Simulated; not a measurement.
# Relaxation of SnCl2

Method: DFT PBE+D3(BJ), scalar-relativistic, plane waves, PAW. Settings: 420 eV cutoff, 9×9×9 k-mesh, Gaussian smearing of 0.02 eV, no spin polarisation.

What was changed in MnCl2: Mn → Sn on all its sites, cell and atoms relaxed.

Input:

```yaml
crystal:
  lattice:
    - [2.1324895769, 1.2311934313, 5.6750973142]
    - [-2.1324895769, 1.2311934313, 5.6750973142]
    - [0.0, -2.4623868625, 5.6750973142]
  atoms:
    - { symbol: Sn, position: [0.0, 0.0, 0.0] }
    - { symbol: Cl, position: [0.2464569943, 0.2464569943, 0.2464569943] }
    - { symbol: Cl, position: [0.7535430057, 0.7535430057, 0.7535430057] }
basis:
  ecutwfc: 420
kpoints:
  mp_grid: { grid: [9, 9, 9] }
hamiltonian:
  xc: pbe
  dispersion: d3bj
scf:
  occupations: { method: gaussian, width: 0.02 }
output:
  forces: true
  stress: true
  eigenvalues: true
relax:
  adjacent_minimum: "off"
  f_tol: 0.01
  max_steps: 60
  cell: { stress_tol: 0.1 }
```

F is the free energy. Steps run on the plane waves of an earlier cell, but the last one, and at times one on the way, on a freshly chosen basis, so a repeated geometry can differ a little in energy.

Steps:

| step | F − F(1) (eV) | largest force component (eV/Å) | V (Å³/atom) | P (GPa) |
| --- | --- | --- | --- | --- |
| 1 | 0.0000 | 0.024 | 29.800 | 0.07 |
| 2 | -0.0007 | 0.013 | 29.989 | 0.07 |
| 3 | -0.0009 | 0.006 | 30.018 | 0.00 |
| 4 | -0.0013 | 0.003 | 29.971 | -0.07 |
| 5 | -0.0014 | 0.004 | 29.864 | -0.05 |
| 6 | -0.0015 | 0.004 | 29.864 | -0.05 |

Relaxed structure:

```
CELL_PARAMETERS angstrom
2.15413 1.24369 5.57363
-2.15413 1.24369 5.57363
0.00000 -2.48738 5.57363
ATOMIC_POSITIONS crystal
Sn 0.00000 0.00000 0.00000
Cl 0.24697 0.24697 0.24697
Cl 0.75303 0.75303 0.75303
```

Symmetry: R-3m, No. 166, trigonal system. Conventional cell: a = 4.308 Å, b = 4.308 Å, c = 16.721 Å, α = 90.00°, β = 90.00°, γ = 120.00°. Around Sn (site symmetry -3m) lie 6 Cl at 2.88 Å. Cl (site symmetry 3m) is surrounded by 3 Sn at 2.88 Å.

The run converged. The run took about 28 core-seconds.